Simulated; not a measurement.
The system is P2W.

```xyz
6
Lattice="1.5824 -5.5800 0.0000 1.5824 5.5800 0.0000 0.0000 0.0000 4.9732" Properties=species:S:1:pos:R:3 pbc="T T T"
W     1.5824    4.5405    2.4866
W     1.5824   -4.5405    0.0000
P     1.5824    2.2543    1.4935
P     1.5824   -2.2543    3.9801
P     1.5824    0.7823    3.0670
P     1.5824   -0.7823    0.5804
```

| Property | Result |
| --- | --- |
| Program | unnamed code |
| Task | single point |
| Functional | PBEsol |
| Potentials or basis | all-electron LAPW, scalar-relativistic |
| Cutoff | 267 eV (chosen from the basis error) |
| Basis error allowed | 0.001 eV/atom |
| k mesh | 9 × 9 × 6 |
| Occupations | fermi-dirac, width 0.05 eV |
| Spin | no spin polarisation |

On this cell: pressure -2.1 GPa; largest force 0.191 eV/Å; band gap on the k mesh none (metal or under the smearing width).

The same run follows on a disturbed copy (atoms moved at random, drawn with an rms of 0.05 Å):

```
W P
1.0
     1.58245   -5.57995    0.00000
     1.58245    5.57995    0.00000
     0.00000    0.00000    4.97320
W P
2 4
Direct
  0.06642 0.88734 0.49551
  0.92087 0.10496 0.99192
  0.28240 0.69175 0.29657
  0.69402 0.29727 0.80412
  0.42522 0.55715 0.60210
  0.56825 0.43002 0.11998
```

Task: What does the disturbed cell give?

Result: The energy (extrapolated to zero smearing) moves by +30.3 meV/atom; pressure -0.8 GPa; largest force 1.656 eV/Å; band gap on the k mesh none (metal or under the smearing width).

Forces on the atoms (eV/Å):
```
W    1.130 -1.189  0.226
W   -1.023  0.625  0.232
P    0.236 -0.404 -0.304
P   -0.101 -0.681 -0.571
P   -0.059  1.267  0.791
P   -0.183  0.382 -0.375
```

Stress tensor (GPa, compression positive):
```
-1.03 -0.74  0.49
-0.74 -0.40  1.23
 0.49  1.23 -0.96
```

The runs don't all hold the same shells in valence.

Of two timed runs behind this (PBEsol single point; inputs of 6 atoms), the shorter needed 1.9 min of wall time and the longer 6.3 min, on 4 threads of Arm Neoverse V1. Launch command: `dft run input.yaml --threads 4 --pin off --max-ram 12288MiB --backend cpu --events-out ev --progress --plain --runs-dir out`. The hosts were shared, so the times are rough. The program was a development build.
